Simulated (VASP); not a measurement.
Runs of VASP 6.6.1 on MgCd. Symmetry: P-6m2, No. 187, hexagonal system. Conventional cell: a = 3.168 Å, b = 3.168 Å, c = 4.933 Å, α = 90.00°, β = 90.00°, γ = 120.00°. Mg (site symmetry -6m2) has 6 Cd at 3.07 Å and 6 Mg at 3.17 Å as nearest neighbours. Cd (site symmetry -6m2) has 6 Mg at 3.07 Å and 6 Cd at 3.17 Å as nearest neighbours. The cell comes from a database or a generator and needn't be the stable form of this composition.

```csv
k mesh,mesh quality,gap on the mesh (eV),pressure (GPa)
6 × 6 × 4,coarse,none,(a)
5 × 5 × 3,coarse,none,-3.3
7 × 7 × 4,not flagged,none,-3.2
4 × 4 × 3,coarse,none,-4.1
```

Alike in all rows: task single point; level LDA; potentials or basis VASP PAW LDA potentials, release 64 (Mg, Cd); no spin polarisation; cell as given; cutoff (eV) 520; smearing methfessel-paxton 0.01 eV.

Task: Estimate the missing entries.

Result: (a) -3.6.

Caveats: some runs use coarse meshes.

A k mesh can miss the band edges, and the runs leave out spin-orbit coupling on Cd.

A gap of «none» marks a metal or a gap under the smearing width.

Time and hardware: 4 timed runs behind this (LDA single point; inputs of 2 atoms) took 7.2 to 20 s of wall time each, on one MPI rank of Intel Xeon Platinum 8259CL (Skylake/Cascade Lake). Launch command: `mpirun -np 1 vasp_std > vasp.out`. The hosts were shared with other jobs, which can slow a run.
